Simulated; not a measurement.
# MnSn2 (I4/mcm): a series of runs

The runs below take MnSn2 through single point, with PBEsol.

Everything below comes from runs of the program. Logs are shortened: lines on timing, memory, paths and dates and some standing lists are left out, and cuts for length are marked.

## Step 1: Starting point

Symmetry: I4/mcm, No. 140, tetragonal system. Conventional cell: a = 6.659 Å, b = 6.659 Å, c = 5.447 Å, α = 90.00°, β = 90.00°, γ = 90.00°. Around Sn (site symmetry m2m) lie 4 Mn at 2.84 Å and 3 Sn at 3.06 to 3.19 Å. Mn (site symmetry 422) has 2 Mn at 2.72 Å and 8 Sn at 2.84 Å as nearest neighbours.

## Step 2: Single point, PBEsol, collinear spin, ferromagnetic start

File input.yaml:

```yaml
crystal:
  lattice:
    - [-3.3295, 3.3295, 2.7235]
    - [3.3295, -3.3295, 2.7235]
    - [3.3295, 3.3295, -2.7235]
  atoms:
    - { symbol: Sn, position: [0.8377, 0.6623, 0.5] }
    - { symbol: Sn, position: [0.3377, 0.8377, 0.1754] }
    - { symbol: Sn, position: [0.1623, 0.3377, 0.5] }
    - { symbol: Sn, position: [0.6623, 0.1623, 0.8246] }
    - { symbol: Mn, position: [0.75, 0.75, 0.0], spin: 6.0 }
    - { symbol: Mn, position: [0.25, 0.25, 0.0], spin: 6.0 }
hamiltonian:
  xc: pbesol
  pseudopotentials: { kind: paw }
magnetization:
  spin_polarized: true
  initial_magnetization: 12.0
  spin_locking: { lock_magnetization: hard }
kpoints:
  mp_grid: { grid: [5, 5, 5] }
scf:
  occupations: { method: fermi_dirac, width: 0.05 }
  lower_state_search: "off"
output:
  forces: true
  stress: true
  eigenvalues: true
```

Potentials or basis: built-in PAW.

Launch:

```
$ dft run input.yaml --threads 2 --pin off --max-ram 5632MiB --backend cpu --events-out ev --progress --plain --runs-dir out
```

The program printed:

```text
Warning: output.stress: scf.convergence.dr2_threshold = 1e-7 eV (the SCF's general default) is looser than the 6e-10 eV advised for a printed stress (1e-10 eV for each atom of the cell: 6). What an SCF threshold leaves in a stress goes as its square root, and in the free energy as the threshold itself, and one threshold admits the most on a small cell: of the crystals measured, under no hybrid functional and no lock of the moments, on runs that ended without the residual-converged pass, on stresses that held no estimate of that error, the worst erred by over 100 MPa in a component at 1e-7 eV an atom and by under 5 at 1e-10. Set scf.convergence.dr2_threshold to 6e-10 eV or tighter. The threshold is an SCF's pass mark: one that does not reach it within its budget of iterations ends unconverged, or closes short of it on a stop that the run arms, and scf.convergence.dr2_threshold's page says what that costs each kind of run
Warning: RAYON_NUM_THREADS=2 ignored (pool sized by the plan → 2); use --threads N
Engine: dft, aarch64-unknown-linux-gnu
Pseudopotentials: kind: paw
Pseudopotential: Sn, paw, valence charge 14, recommended cutoff 420 eV (normal), Sn.paw
Pseudopotential: Mn, paw, valence charge 15, recommended cutoff 420 eV (normal), Mn.paw
Functional definition: PBEsol
  exchange = pbesol_x
  correlation = pbesol_c
Crystal: 6 atoms, lattice volume = 120.766 Å³
Basis set: ecut = 420 eV, 2345 PW (Γ), exchange–correlation on 80×80×80 points (8 copies of the dense FFT grid, shifted against one another)
Bands: 59, of which v1, the nominal top of the filled ones, is band 43 counted from 1 (42 counted from 0)
Symmetry: 16 space group operations
Space group: I4/mcm (ITA 140), of the structure as read, at distance tolerance 4.9e-5 Å
Magnetic group: BNS 140.541 (UNI 1201), of the structure as read, at distance tolerance 4.9e-5 Å
k-points: 18 of 125
Non-local potential: Sn, projectors of the file, l = 0: 2, l = 1: 2, l = 2: 2, l = 3: 2
Non-local potential: Mn, projectors of the file, l = 0: 3, l = 1: 2, l = 2: 3, l = 3: 1
PAW form: soft (Blöchl's): semilocal exchange-correlation on the pseudo side does not see the compensation charge
PAW frozen core: Sn, regenerated for the run's functional, and the local potential with it (the file was generated under x = pbe(κ = 0.804, μ = 0.2195149727645171), c = pbe(β = 0.06672455060314922))
PAW frozen core: Mn, regenerated for the run's functional, and the local potential with it (the file was generated under x = pbe(κ = 0.804, μ = 0.2195149727645171), c = pbe(β = 0.06672455060314922))
PAW one-centre angular grid: Sn, 590 points (default); XC on 64 Gauss nodes
PAW one-centre angular grid: Mn, 590 points (default); XC on 64 Gauss nodes
Initial density: superposition of atomic densities (chi_scale 0.1, normalization cell)
Starting moments: Σ|m| = 12 μB on 2 of 6 sites
Initial wavefunctions: pseudopotential atomic-orbital guess
Functional: x = pbesol(κ = 0.804, μ = 0.12345679012345678), c = pbesol(β = 0.046)
iter 1 solved again at ethr=2.51e-3 eV; its pass at ethr=3.10e-3 eV (dr2=2.16e0 eV) is discarded
SCF iter   1: F=—  HF=-31529.875241 eV  |F-HF|=—  |Δ(HF+E_count)|=         —  Δρ=8.55e-2 (↑5.71e-2 ↓8.55e-2)  dr2=2.17e0  dr2_m=5.54e0  M=12.000 μB ∫|m|=12.000 μB  β_m=0.30  ethr=2.51e-3  ⟨swp⟩=1.4  Hψ=11468  notcnv=0
preconditioner: auto → Kerker (q_TF=auto, 2.578 Å⁻¹)  [metal: Δε(μ)=0.009 eV  Ē_g=17.236 eV  σ=0.050 eV  W_gap=0.05  n_scr=34 (ndim 8)  ℏωp=28.3 eV  f_vac=0.000  D(μ)=4.95/eV (n_scr^D=46)]
spin=Collinear: Kerker preconditioning applied to the charge; magnetization (m = ρ↑ − ρ↓) channel mixes plain (no charge-response kernel on spin).
SCF iter   2: F=—  HF=-31530.599207 eV  |F-HF|=—  |Δ(HF+E_count)|=   7.24e-1  Δρ=5.79e-2 (↑5.07e-2 ↓5.79e-2)  dr2=7.12e-1  dr2_m=3.21e0  M=12.000 μB ∫|m|=12.000 μB  β_m=0.65  ethr=2.51e-3  ⟨swp⟩=2.2  Hψ=2953  notcnv=0
SCF iter   3: F=—  HF=-31531.765858 eV  |F-HF|=—  |Δ(HF+E_count)|=    1.17e0  Δρ=1.88e-2 (↑1.17e-2 ↓1.88e-2)  dr2=1.20e0  dr2_m=1.92e-2  M=12.000 μB ∫|m|=12.000 μB  β_m=0.55  ethr=8.28e-4  ⟨swp⟩=3.4  Hψ=4387  notcnv=0  defer=52
SCF iter   4: F=—  HF=-31531.558324 eV  |F-HF|=—  |Δ(HF+E_count)|=   2.08e-1  Δρ=2.31e-3 (↑2.00e-3 ↓2.31e-3)  dr2=2.68e-2  dr2_m=5.06e-4  M=12.000 μB ∫|m|=12.000 μB  β_m=0.77  ethr=8.28e-4  ⟨swp⟩=3.0  Hψ=4270  notcnv=0  defer=170
SCF iter   5: F=—  HF=-31531.552803 eV  |F-HF|=—  |Δ(HF+E_count)|=   5.52e-3  Δρ=1.24e-3 (↑1.24e-3 ↓8.57e-4)  dr2=1.07e-2  dr2_m=1.38e-4  M=12.000 μB ∫|m|=12.000 μB  β_m=0.84  ethr=3.12e-5  ⟨swp⟩=2.0  Hψ=3982  notcnv=0  defer=171
SCF iter   6: F=—  HF=-31531.550902 eV  |F-HF|=—  |Δ(HF+E_count)|=   1.90e-3  Δρ=4.08e-4 (↑4.08e-4 ↓2.54e-4)  dr2=7.97e-4  dr2_m=1.31e-5  M=12.000 μB ∫|m|=12.000 μB  β_m=0.91  ethr=1.25e-5  ⟨swp⟩=2.0  Hψ=2352  notcnv=0  defer=171
SCF iter   7: F=—  HF=-31531.550798 eV  |F-HF|=—  |Δ(HF+E_count)|=   1.04e-4  Δρ=4.36e-5 (↑3.17e-5 ↓4.36e-5)  dr2=9.35e-6  dr2_m=1.31e-7  M=12.000 μB ∫|m|=12.000 μB  β_m=0.96  ethr=9.26e-7  ⟨swp⟩=2.0  Hψ=2360  notcnv=0  defer=171
SCF iter   8: F=—  HF=-31531.550797 eV  |F-HF|=—  |Δ(HF+E_count)|=   1.21e-6  Δρ=2.25e-5 (↑2.25e-5 ↓1.71e-5)  dr2=1.86e-6  dr2_m=3.87e-8  M=12.000 μB ∫|m|=12.000 μB  β_m=0.95  ethr=1.09e-8  ⟨swp⟩=2.3  Hψ=3097  notcnv=0  defer=171
SCF iter   9: F=—  HF=-31531.550796 eV  |F-HF|=—  |Δ(HF+E_count)|=   4.08e-7  Δρ=7.00e-6 (↑7.00e-6 ↓5.86e-6)  dr2=2.75e-7  dr2_m=2.56e-9  M=12.000 μB ∫|m|=12.000 μB  β_m=0.98  ethr=2.16e-9  ⟨swp⟩=2.9  Hψ=3503  notcnv=0  defer=171
SCF iter  10: F=-31531.550796 eV  HF=-31531.550796 eV  |F-HF|=5.63e-8  |Δ(HF+E_count)|=   1.86e-8  Δρ=3.52e-6 (↑3.52e-6 ↓2.83e-6)  dr2=5.87e-8  dr2_m=4.11e-10  M=12.000 μB ∫|m|=12.000 μB  ethr=1.16e-10  ⟨swp⟩=9.9  Hψ=8187  notcnv=0
SCF 1 converged in 10 iterations: F = -31531.550796 eV  dr2 = 5.87e-8
SCF converged after 10 iterations
Stability checked in part: among states of this total moment the steps that led to this state did not find it unstable. No probe was made; neither looks for a lower state of another moment (fixed_total_moment; see scf.lower_state_search)
Magnetization: 12.0000 μB (49.0000 up, 37.0000 down)
Absolute magnetization: 12.0000 μB (∫|ρ↑−ρ↓|, with the PAW one-centre terms)
Spin contamination: 0.0306 ħ² per cell (⟨S²⟩ above its minimum at these occupations)
Per-site moments (μB) at R_I (Å): [(0.3412085450933371, 1.1724906612105077), (0.3412085450933359, 1.1724906612105077), (0.3412085450933371, 1.1724906612105077), (0.3412085450933354, 1.1724906612105077), (4.182669710885767, 1.1234437499999999), (4.182669710885767, 1.1234437499999999)]
Free energy (F): -31531.550796 eV
Harris-Foulkes:  -31531.550796 eV  (|F-HF|=5.63e-8)
Internal energy: -31531.513942 eV  (E = F + TS)
E sigma→0 (E₀):  -31531.532369 eV
Entropy (-TS):   -0.036855 eV (-6.142 meV/atom)
Fermi energy:    14.025720 (↑ 15.528129, ↓ 12.523311) eV
--- Per-component energies (eV) ---
  E_band       = -680.870439
  E_kinetic    = 1363.070046
  E_local      = -7214.747776  (includes V_loc(G=0)·N_el)
  E_nonlocal   = 382.105061
  E_hartree    = 3747.854324
  E_xc         = -1746.480058
  E_vxc        = -682.598839  (∫ρ·V_xc dr)
  E_paw        = -18808.902840  (= ΣΔE_a)
  E_vpaw       = -2024.389098  (= ΣTr[D̂ρ^β])
  E_aug_tail   = -0.000022  (compensation charges beyond the density's cutoff)
  E_ewald      = -9255.891334
  E_core_change = 1.478660  (= ΣΔE_core)
  E_smearing   = -0.036855  (= −TS)
  E_closure    = -0.000000  (closes the sum)
  Σ components = -31531.550796   (vs F -31531.550796, Δ=0.00e0)
--- Forces (eV/Å), atoms counted from 1 ---
  atom   1  Sn    -0.21556773     0.21556773    -0.00000000
  atom   2  Sn     0.21556773     0.21556773     0.00000000
  atom   3  Sn     0.21556773    -0.21556773     0.00000000
  atom   4  Sn    -0.21556773    -0.21556773    -0.00000000
  atom   5  Mn    -0.00000000     0.00000000     0.00000000
  atom   6  Mn     0.00000000     0.00000000    -0.00000000
  max |Σ_I F_I| component: 8.33e-17 eV/Å
--- Stress (GPa, compression-positive) ---
       15.070122       0.000000       0.000000
        0.000000      15.070122       0.000000
        0.000000      -0.000000      15.790953
  P = ⅓ Tr σ = 15.3104 GPa (153.104 kbar)
--- Band table (eV; the first three rows and the last of 36) ---
  k-point 0 ↑: bands = ["-67.8463", "-67.8304", "-36.7684", "-36.7485", "-36.7485", "-36.7330", "-36.7330", "-36.6124", "-7.5325", "-7.5146", "-7.4930", "-7.4851", "-7.4851", "-7.4735", "-7.4735", "-7.4705", "-7.4670", "-7.4299", "-7.3985", "-7.3889", "-7.3889", "-7.3830", "-7.3578", "-7.3578", "-7.3301", "-7.3202", "-7.3202", "-7.3171", "1.8304", "6.7162", "7.7144", "7.7144", "9.0260", "9.4815", "9.4815", "9.8884", "9.9570", "10.3063", "10.5985", "10.9447", "11.0366", "11.0366", "11.1513", "11.1788", "11.2925", "11.2925", "12.4899", "12.7663", "12.7663", "13.3308", "15.5485", "17.4496", "17.4496", "17.5023", "17.8313", "21.1555", "23.5402", "23.5402", "24.3769"]
  k-point 1 ↑: bands = ["-67.8463", "-67.8304", "-36.7684", "-36.7486", "-36.7484", "-36.7330", "-36.7330", "-36.6124", "-7.5445", "-7.5214", "-7.5193", "-7.5024", "-7.4772", "-7.4764", "-7.4749", "-7.4498", "-7.4303", "-7.4186", "-7.4149", "-7.4018", "-7.3876", "-7.3645", "-7.3576", "-7.3502", "-7.3354", "-7.3241", "-7.3241", "-7.3088", "2.1160", "5.9899", "7.3418", "7.8191", "8.7054", "9.3703", "9.5674", "9.8765", "9.9127", "10.1941", "10.5010", "10.6450", "10.6961", "10.7158", "11.2263", "11.2435", "11.6364", "12.1886", "12.9694", "13.6199", "13.6207", "14.2694", "15.5867", "15.8394", "15.9598", "19.5000", "19.7676", "20.6475", "21.7501", "22.5234", "22.9507"]
  k-point 2 ↑: bands = ["-67.8463", "-67.8304", "-36.7685", "-36.7487", "-36.7484", "-36.7330", "-36.7330", "-36.6124", "-7.5626", "-7.5485", "-7.5033", "-7.5003", "-7.4948", "-7.4776", "-7.4705", "-7.4468", "-7.4386", "-7.4139", "-7.3918", "-7.3872", "-7.3845", "-7.3585", "-7.3539", "-7.3532", "-7.3521", "-7.3148", "-7.3135", "-7.3117", "2.9523", "4.3901", "7.0589", "8.0434", "8.9274", "9.2887", "9.2940", "9.6971", "9.7553", "9.7741", "10.4444", "10.6651", "10.6916", "10.9232", "11.1894", "11.2481", "11.4214", "12.8956", "13.2765", "13.4624", "15.1554", "16.2157", "16.3291", "17.2293", "17.3678", "17.8351", "18.5864", "18.6258", "20.0974", "21.3389", "21.5229"]
  k-point 17 ↓: bands = ["-63.4999", "-63.4823", "-32.5385", "-32.4563", "-32.4563", "-32.4377", "-32.4377", "-32.3629", "-7.4385", "-7.4300", "-7.4203", "-7.3757", "-7.3663", "-7.3548", "-7.3477", "-7.3445", "-7.3224", "-7.3223", "-7.3144", "-7.2911", "-7.2799", "-7.2584", "-7.2397", "-7.2397", "-7.2104", "-7.2070", "-7.2060", "-7.2032", "4.7529", "5.7431", "6.6366", "7.3218", "8.5142", "9.0137", "11.3721", "11.6956", "12.6566", "13.1802", "13.4275", "14.1302", "14.2445", "14.6759", "14.8911", "15.0044", "15.0054", "15.6345", "15.9715", "16.9453", "17.5692", "17.8108", "18.2003", "18.2188", "18.7681", "19.5533", "20.3995", "21.0544", "21.1779", "21.6007", "22.1400"]
```

Run time: 9.4 s. Hardware: 2 threads of Arm Neoverse V2, shared host; peak memory 0.54 GiB.

Results:

| Quantity | Value |
| --- | --- |
| Free energy | -31531.5508 eV |
| Pressure | 15.3 GPa |
| Largest force | 0.305 eV/Å |
| Net moment | 12.00 μB per cell |
| Absolute moment | 12.00 μB per cell |
| Site moments | Sn +0.34; Mn +4.18 μB |

Forces in eV/Å, atoms in the order of the input:
```
Sn  -0.216  0.216  0.000
Sn   0.216  0.216  0.000
Sn   0.216 -0.216  0.000
Sn  -0.216 -0.216  0.000
Mn   0.000  0.000  0.000
Mn   0.000  0.000  0.000
```

Caveat: the total moment is fixed, so each spin has its own Fermi level; the PAW data sets come from PBE, with cores solved anew for the run's functional, which leaves a small shift of forces and pressure; the thresholds are loose for stress.

## Step 3: Single point, PBEsol, collinear spin, ferromagnetic start

Edit input.yaml of step 2 so:

```diff
@@ -10,4 +10,4 @@
     - { symbol: Sn, position: [0.6623, 0.1623, 0.8246] }
-    - { symbol: Mn, position: [0.75, 0.75, 0.0], spin: 6.0 }
-    - { symbol: Mn, position: [0.25, 0.25, 0.0], spin: 6.0 }
+    - { symbol: Mn, position: [0.75, 0.75, 0.0], spin: 8.0 }
+    - { symbol: Mn, position: [0.25, 0.25, 0.0], spin: 8.0 }
 hamiltonian:
@@ -17,3 +17,3 @@
   spin_polarized: true
-  initial_magnetization: 12.0
+  initial_magnetization: 16.0
   spin_locking: { lock_magnetization: hard }
```

Potentials or basis: built-in PAW.

Launch:

```
$ dft run input.yaml --threads 2 --pin off --max-ram 5632MiB --backend cpu --events-out ev --progress --plain --runs-dir out
```

It took 10 s on 2 threads of Arm Neoverse V2, shared host; peak memory 0.55 GiB.

It converged, with:

* Free energy: -31523.6030 eV
* Pressure: 29.5 GPa
* Largest force: 0.670 eV/Å
* Net moment: 16.00 μB per cell
* Absolute moment: 16.00 μB per cell
* Site moments: Sn +0.63; Mn +4.68 μB

Forces on the atoms (eV/Å):
```
Sn  -0.474  0.474  0.000
Sn   0.474  0.474  0.000
Sn   0.474 -0.474  0.000
Sn  -0.474 -0.474  0.000
Mn   0.000  0.000  0.000
Mn   0.000  0.000  0.000
```

Stress tensor (GPa, compression positive):
```
28.38  0.00  0.00
 0.00 28.38  0.00
 0.00  0.00 31.60
```

Caveat: the pressure on the cell as given is tens of GPa; the total moment is fixed, so each spin has its own Fermi level; the PAW data sets come from PBE, with cores solved anew for the run's functional, which leaves a small shift of forces and pressure; the thresholds are loose for stress.
